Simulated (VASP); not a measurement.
# InHO2 (Pmn2_1) in VASP: further runs

Runs on InHO2. Level: PBE. Tasks: single point.

All numbers are computed with VASP 6.6.1; they aren't measurements. Logs are shortened: lines on timing, memory, paths and dates and some standing lists are left out, and cuts for length are marked.

## (1) The crystal as given

The structure is orthorhombic, space group Pmn2_1 (No. 31). Conventional cell: a = 3.270 Å, b = 4.560 Å, c = 5.260 Å, α = 90.00°, β = 90.00°, γ = 90.00°. Around In (site symmetry m) lie 6 O at 2.14 to 2.22 Å. H (site symmetry m) is surrounded by 1 O at 1.08 Å. O (site symmetry m) has 1 H at 1.08 Å as nearest neighbours. Around O (site symmetry m) lie 1 H at 1.47 Å.

## (2) Single point, PBE (the database's cell and atoms)

The input, INCAR:

```
PREC = Accurate
ENCUT = 520
EDIFF = 1E-6
ISMEAR = 0
SIGMA = 0.02
LREAL = False
LASPH = True
NELM = 100
ALGO = Fast
ISIF = 2
LWAVE = False
LCHARG = True
GGA = PE
LELF = True
LVHAR = True
NBANDS = 36
```

The input, KPOINTS:

```
regular mesh
0
Gamma
  8 6 6
```

The input, POSCAR:

```
InHO2
1.0
    3.2700000000      0.0000000000      0.0000000000
    0.0000000000      4.5600000000      0.0000000000
    0.0000000000      0.0000000000      5.2600000000
In H O
2 2 4
Direct
    0.0000000000      0.7356200000      0.0000000000
    0.5000000000      0.2643800000      0.5000000000
    0.0000000000      0.7870000000      0.4800000000
    0.5000000000      0.2130000000      0.9800000000
    0.0000000000      0.9820000000      0.3640000000
    0.5000000000      0.0180000000      0.8640000000
    0.0000000000      0.5220000000      0.6380000000
    0.5000000000      0.4780000000      0.1380000000
```

Potentials or basis: VASP PAW PBE potentials, release 64 (In_d, H, O).

Launch:

```sh
$ cat potpaw_PBE.64/In_d/POTCAR potpaw_PBE.64/H/POTCAR potpaw_PBE.64/O/POTCAR > POTCAR
$ mpirun -np 1 vasp_std > vasp.out
```

OUTCAR:

```text
PREC = Accurate
   ENCUT = 520
   EDIFF = 1E-6
   ISMEAR = 0
   LREAL = False
   LASPH = True
   NELM = 100
   ISIF = 2
   GGA = PE

 ion  position               nearest neighbor table
   1  0.000  0.736  0.000-   7 2.14   8 2.14   8 2.14   6 2.20   6 2.20   5 2.22   2 3.77   2 3.77
                             2 3.77   2 3.77   2 3.92   2 3.92   2 3.92   2 3.92
   2  0.500  0.264  0.500-   8 2.14   7 2.14   7 2.14   5 2.20   5 2.20   6 2.22   1 3.77   1 3.77
                             1 3.77   1 3.77   1 3.92   1 3.92   1 3.92   1 3.92
   3  0.000  0.787  0.480-   5 1.08
   4  0.500  0.213  0.980-   6 1.08
   5  0.000  0.982  0.364-   3 1.08   2 2.20   2 2.20   1 2.22
   6  0.500  0.018  0.864-   4 1.08   1 2.20   1 2.20   2 2.22
   7  0.000  0.522  0.638-   1 2.14   2 2.14   2 2.14
   8  0.500  0.478  0.138-   2 2.14   1 2.14   1 2.14

  LATTYP: Found a simple orthorhombic cell.
 ALAT       =     3.2700000000
 B/A-ratio  =     1.3944954128
 C/A-ratio  =     1.6085626911

  Lattice vectors:

 A1 = (   3.2700000000,   0.0000000000,   0.0000000000)
 A2 = (   0.0000000000,   4.5600000000,   0.0000000000)
 A3 = (   0.0000000000,   0.0000000000,   5.2600000000)

Analysis of symmetry for initial positions (statically):
=====================================================================
 Subroutine PRICEL returns:
 Original cell was already a primitive cell.

 Routine SETGRP: Setting up the symmetry group for a
 simple orthorhombic supercell.

 Subroutine GETGRP returns: Found  4 space group operations
 (whereof  2 operations were pure point group operations)
 out of a pool of  8 trial point group operations.

The static configuration has the point symmetry C_1h.
 The point group associated with its full space group is C_2v.

Analysis of symmetry for dynamics (positions and initial velocities):
=====================================================================
 Subroutine PRICEL returns:
 Original cell was already a primitive cell.

 Routine SETGRP: Setting up the symmetry group for a
 simple orthorhombic supercell.

 Subroutine GETGRP returns: Found  4 space group operations
 (whereof  2 operations were pure point group operations)
 out of a pool of  8 trial point group operations.

The dynamic configuration has the point symmetry C_1h.
 The point group associated with its full space group is C_2v.

 Subroutine INISYM returns: Found  4 space group operations
 (whereof  2 operations are pure point group operations),
 and found     1 'primitive' translations

----------------------------------------------------------------------------------------

                                     Primitive cell

  volume of cell :      78.4329

  direct lattice vectors                    reciprocal lattice vectors
     3.270000000  0.000000000  0.000000000     0.305810398  0.000000000  0.000000000
     0.000000000  4.560000000  0.000000000     0.000000000  0.219298246  0.000000000
     0.000000000  0.000000000  5.260000000     0.000000000  0.000000000  0.190114068

  length of vectors
     3.270000000  4.560000000  5.260000000     0.305810398  0.219298246  0.190114068

  position of ions in fractional coordinates (direct lattice)
     0.000000000  0.735620000  0.000000000
     0.500000000  0.264380000  0.500000000
     0.000000000  0.787000000  0.480000000
     0.500000000  0.213000000  0.980000000
     0.000000000  0.982000000  0.364000000
     0.500000000  0.018000000  0.864000000
     0.000000000  0.522000000  0.638000000
     0.500000000  0.478000000  0.138000000

  ion indices of the primitive-cell ions
   primitive index   ion index
                 1           1
                 2           2
                 3           3
                 4           4
                 5           5
                 6           6
                 7           7
                 8           8

----------------------------------------------------------------------------------------

 KPOINTS: regular mesh

Automatic generation of k-mesh.
 Grid dimensions read from file:
 generate k-points for:    8    6    6

 Generating k-lattice:

  Cartesian coordinates                     Fractional coordinates (reciprocal lattice)
     0.038226300  0.000000000  0.000000000     0.125000000  0.000000000  0.000000000
     0.000000000  0.036549708  0.000000000     0.000000000  0.166666667  0.000000000
     0.000000000  0.000000000  0.031685678     0.000000000  0.000000000  0.166666667

  Length of vectors
     0.038226300  0.036549708  0.031685678

  Shift w.r.t. Gamma in fractional coordinates (k-lattice)
     0.000000000  0.000000000  0.000000000

 Subroutine IBZKPT returns following result:
 ===========================================

 Found     80 irreducible k-points:

 Following reciprocal coordinates:
            Coordinates               Weight
  0.000000  0.000000  0.000000      1.000000
  0.125000  0.000000  0.000000      2.000000
  0.250000  0.000000  0.000000      2.000000
  0.375000  0.000000  0.000000      2.000000
  0.500000  0.000000  0.000000      1.000000
  0.000000  0.166667  0.000000      2.000000
[... 16 lines left out ...]
  0.250000  0.000000  0.166667      4.000000
  0.375000  0.000000  0.166667      4.000000
 [... further k-points ...]
   k-points           NKPTS =     80   k-points in BZ     NKDIM =     80   number of bands    NBANDS=     36
   number of dos      NEDOS =    301   number of ions     NIONS =      8
   total plane-waves  NPLWV =  34560
   dimension x,y,z NGX =    24 NGY =   36 NGZ =   40
   dimension x,y,z NGXF=    48 NGYF=   72 NGZF=   80
   ions per type =               2   2   4
   NGX,Y,Z   is equivalent  to a cutoff of  12.20, 13.12, 12.64 a.u.
   NGXF,Y,Z  is equivalent  to a cutoff of  24.40, 26.25, 25.28 a.u.
 SYSTEM =  unknown system
   PREC   = accura    normal or accurate (medium, high low for compatibility)
   ISTART =      0    job   : 0-new  1-cont  2-samecut
   ICHARG =      2    charge: 1-file 2-atom 10-const
   ISPIN  =      1    spin polarized calculation?
   LNONCOLLINEAR =      F non collinear calculations
   LSORBIT =      F    spin-orbit coupling
   LASPH  =      T    aspherical Exc in radial PAW
   ENCUT  =  520.0 eV  38.22 Ry    6.18 a.u.   6.08  8.48  9.78*2*pi/ulx,y,z
   NELM   =    100;   NELMIN=  2; NELMDL= -5     # of ELM steps
   EDIFF  = 0.1E-05   stopping-criterion for ELM
   LREAL  =      F    real-space projection
   EDIFFG = 0.1E-04   stopping-criterion for IOM
   NSW    =      0    number of steps for IOM
   IBRION =     -1    ionic relax: 0-MD 1-quasi-New 2-CG
   NFREE  =      0    steps in history (QN), initial steepest desc. (CG)
   ISIF   =      2    stress and relaxation
   ISYM   =      2    0-nonsym 1-usesym 2-fastsym
   POTIM  = 0.5000    time-step for ionic-motion
   TEBEG  =    0.0;   TEEND  =   0.0 temperature during run
   PSTRESS=    0.0 pullay stress
   NELECT =      52.0000    total number of electrons
   NUPDOWN=      -1.0000    fix difference up-down
   EMIN   =  10.00;   EMAX   =-10.00  energy-range for DOS
   EFERMI =   0.00;   METHOD = LEGACY
   ISMEAR =     0;   SIGMA  =   0.02  broadening in eV -4-tet -1-fermi 0-gaus
   EFERMI_NEDOS =   21; number of points for ismear=-14 and -15
   IALGO  =     68    algorithm
   IMIX   =      4    mixing-type and parameters
     AMIX     =   0.40;   BMIX     =  1.00
     AMIX_MAG =   1.60;   BMIX_MAG =  1.00
  volume/ion in A,a.u.               =       9.80        66.16
  Fermi-wavevector in a.u.,A,eV,Ry     =   1.427501  2.697586 27.725406  2.037760
  Thomas-Fermi vector in A             =   2.547664
   LORBIT       =      0    0 simple, 1 ext, 2 COOP (PROOUT), +10 PAW based schemes
   GGA     = PE    functional components
   LHFCALC =     F    Hartree Fock is set to
   AEXX    =    0.0000 exact exchange contribution
   IVDW    =     0    specifies the selected vdW correction
   LEPSILON=     F    determine dielectric tensor
   LRPA    =     F    only Hartree local field effects (RPA)
 non-spin polarized calculation
 RMM-DIIS sequential band-by-band and
 Gauss-broadening in eV      SIGMA  =   0.02
  energy-cutoff  :      520.00
  volume of cell :       78.43
 maximum number of plane-waves:      2132
   NGX = 13   NGY = 17   NGZ = 19

 number of electron      51.9999987 magnetization

 Free energy of the ion-electron system (eV)
  ---------------------------------------------------
  ext. energy  EPLUGINS =         0.00000000
  ---------------------------------------------------
  free energy    TOTEN  =       -42.65858839 eV

  energy without entropy =      -42.65858839  energy(sigma->0) =      -42.65858839

 E-fermi :   4.7240     XC(G=0): -10.9872

 val. band max:        4.5541406617   @ k =   0.0000   0.0000   0.0000
 cond. band min:       6.7193395116   @ k =   0.0000   0.0000   0.0000
 fundamental gap:      2.1651988499
 Fermi energy:         4.7239639264

 k-point     1 :       0.0000    0.0000    0.0000
  band No.  band energies     occupation
      1     -13.9844      2.00000
      2     -13.3408      2.00000
      3     -11.6429      2.00000
      4     -11.6197      2.00000
      5      -7.8030      2.00000
      6      -7.5661      2.00000
[... 28 lines left out ...]
     35      17.3075      0.00000
     36      17.3813      0.00000

 k-point     2 :       0.1250    0.0000    0.0000
  band No.  band energies     occupation
      1     -13.9154      2.00000
      2     -13.3202      2.00000
      3     -11.6839      2.00000
      4     -11.6724      2.00000
      5      -7.7459      2.00000
      6      -7.5282      2.00000
[... 28 lines left out ...]
     35      17.1242      0.00000
     36      17.1384      0.00000
[... 817 lines left out ...]
     35      16.9621      0.00000
     36      17.0932      0.00000

 k-point    24 :       0.3750    0.0000    0.1667
  band No.  band energies     occupation
      1     -13.4903      2.00000
      2     -13.2770      2.00000
      3     -11.8951      2.00000
      4     -11.8806      2.00000
      5      -7.4943      2.00000
      6      -7.3769      2.00000
[... 28 lines left out ...]
     35      17.0341      0.00000
     36      17.0430      0.00000

 [... further k-points ...]

------------------------ aborting loop because EDIFF is reached ----------------------------------------

  FORCE on cell =-STRESS in cart. coord.  units (eV):
  Direction    XX          YY          ZZ          XY          YZ          ZX
  --------------------------------------------------------------------------------------
  -------------------------------------------------------------------------------------
  Total        4.8509697      2.8837054      4.0246728      0.0000000      0.0000000      0.0000000
  in kB       99.0925047     58.9064877     82.2134411      0.0000000      0.0000000      0.0000000
  external PRESSURE =      80.0708112 kB  Pullay stress =       0.0000000 kB

 VOLUME and BASIS-vectors are now :
 -----------------------------------------------------------------------------
  energy-cutoff  :      520.00
  volume of cell :       78.43
      direct lattice vectors                 reciprocal lattice vectors
     3.270000000  0.000000000  0.000000000     0.305810398  0.000000000  0.000000000
     0.000000000  4.560000000  0.000000000     0.000000000  0.219298246  0.000000000
     0.000000000  0.000000000  5.260000000     0.000000000  0.000000000  0.190114068

 POSITION                                       TOTAL-FORCE (eV/Angst)
 -----------------------------------------------------------------------------------
      0.00000      3.35443      0.00000         0.000000     -0.153053     -0.008196
      1.63500      1.20557      2.63000         0.000000      0.153053     -0.008196
      0.00000      3.58872      2.52480         0.000000      0.289486     -0.038478
      1.63500      0.97128      5.15480         0.000000     -0.289486     -0.038478
      0.00000      4.47792      1.91464         0.000000     -0.681672      0.246202
      1.63500      0.08208      4.54464         0.000000      0.681672      0.246202
      0.00000      2.38032      3.35588         0.000000      0.314375     -0.199527
      1.63500      2.17968      0.72588         0.000000     -0.314375     -0.199527
 -----------------------------------------------------------------------------------
    total drift:                                0.000000     -0.000000      0.000256

  FREE ENERGIE OF THE ION-ELECTRON SYSTEM (eV)
  ---------------------------------------------------
  free  energy   TOTEN  =       -42.6585883866 eV

  energy  without entropy=      -42.6585883866  energy(sigma->0) =      -42.65858839
```

Run time: 3.6 min. Hardware: 1 thread of AMD EPYC 7R13 (Zen 3), shared host; peak memory 0.27 GiB.

Results:

```
Free energy            : -42.6586 eV
Pressure               : 8.0 GPa
Largest force          : 0.725 eV/Å
Band gap on the k mesh : 2.17 eV, direct
```

Forces on the atoms (eV/Å):
```
In   0.000 -0.153 -0.008
In   0.000  0.153 -0.008
H    0.000  0.289 -0.038
H    0.000 -0.289 -0.038
O    0.000 -0.682  0.246
O    0.000  0.682  0.246
O    0.000  0.314 -0.200
O    0.000 -0.314 -0.200
```

Caveat: spin-orbit coupling is left out, which moves the levels of the heavy elements.

(Part 1 of 2 ends here.)
